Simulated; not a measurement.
ZrSeS:

```xyz
3
Lattice="3.7500 0.0000 0.0000 -1.8750 3.2476 0.0000 0.0000 0.0000 6.2348" Properties=species:S:1:pos:R:3 pbc="T T T"
Zr    0.0000    0.0000    0.0780
Se    1.8750    1.0825    4.6972
S     0.0000    2.1651    1.4596
```

The cell comes from a database or a generator and needn't be the stable form of this composition.

* Program: an electronic-structure code
* Task: relaxation of cell and atoms
* Functional: PBEsol
* Potentials or basis: built-in PAW
* Cutoff: 420 eV (not typed: the program's choice for these potentials)
* k mesh: 8 × 8 × 5
* Occupations: fermi-dirac, width 0.05 eV
* Spin: no spin polarisation
* Hubbard terms: Zr d U = 1 eV

At the start: volume 25.31 Å³/atom.

Q: Where does the relaxation end?

A: It ends after 7 steps and the volume is 23.90 Å³/atom (-5.6 %); space group P3m1 (No. 156, to 0.05 Å).

The path:
```tsv
step	energy change (eV)	largest force (eV/Å)	volume (Å³)
1	0.0000	0.1115	75.93
2	-0.0044	0.0179	71.30
3	-0.0146	0.0369	72.97
4	-0.0155	0.0152	72.49
5	-0.0161	0.0129	71.53
6	-0.0161	0.0007	71.69
7	-0.0157	0.0007	71.69
```

Final structure:
```
Zr Se S
1.0
     3.70136    0.00000    0.00000
    -1.85068    3.20547    0.00000
     0.00000    0.00000    6.04256
Zr Se S
1 1 1
Direct
  0.00000 0.00000 0.01309
  0.66667 0.33333 0.74325
  0.33333 0.66667 0.24366
```

Caveat: the plane-wave basis is chosen anew once the cell has moved, so the energies of steps on either side of that aren't comparable; this functional lacks dispersion, which binds the layers, so the pressure and a relaxed spacing across them are unreliable; the PAW data sets come from PBE, with cores solved anew for the run's functional, which leaves a small shift of forces and pressure.

Cost: the PBEsol+U cell relaxation behind this (3 atoms in its input) needed 2.2 min on 2 threads of Intel Xeon at 2.5 GHz (Skylake/Cascade Lake), with a peak memory of 0.5 GiB. The command was `dft run input.yaml --threads 2 --pin off --max-ram 5632MiB --backend cpu --events-out ev --progress --plain --runs-dir out`. The host was shared, so the time is rough. The program was a development build.
